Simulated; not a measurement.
**TlI under strain**

Method: DFT LDA, scalar-relativistic, plane waves, PAW. (420 eV cutoff, 8×8×8 k-mesh, Gaussian smearing of 0.02 eV, no spin polarisation)

The relaxed crystal:

```yaml
crystal:
  lattice:
    - [4.06380, 0.00000, 0.00000]
    - [0.00000, 4.06380, 0.00000]
    - [0.00000, 0.00000, 4.06380]
  atoms:
    - { symbol: Tl, position: [0.00000, 0.00000, 0.00000] }
    - { symbol: I, position: [0.50000, 0.50000, 0.50000] }
```

Deformation: uniaxial strain along a, with the lengths of b and c and the atoms relaxed and the angles held, all within the symmetry that the strain leaves. Energies are extrapolated to zero smearing. Gaps are Kohn–Sham gaps over the whole zone.

Spin-orbit coupling is left out, which matters for the bands and energies of heavy elements.

(1) Give the structure at -6.0 %.

## Answers

(1)
```yaml
crystal:
  lattice:
    - [3.81997, 0.00000, 0.00000]
    - [0.00000, 4.13546, 0.00000]
    - [0.00000, 0.00000, 4.13546]
  atoms:
    - { symbol: Tl, position: [0.00000, 0.00000, 0.00000] }
    - { symbol: I, position: [0.50000, 0.50000, 0.50000] }
```
Space group P4/mmm (123), 14.9 meV/atom over the relaxed crystal.

Run times: 14 of the runs behind this (inputs of 2 atoms) took 3.2 to 24 s of wall time each (median 12 s), on one thread of Arm Neoverse V1. For example: LDA single point, 3.2 s; LDA cell relaxation (6 runs), 20 to 24 s each. This isn't a like-for-like benchmark. The hosts were shared, and the program was a development build.
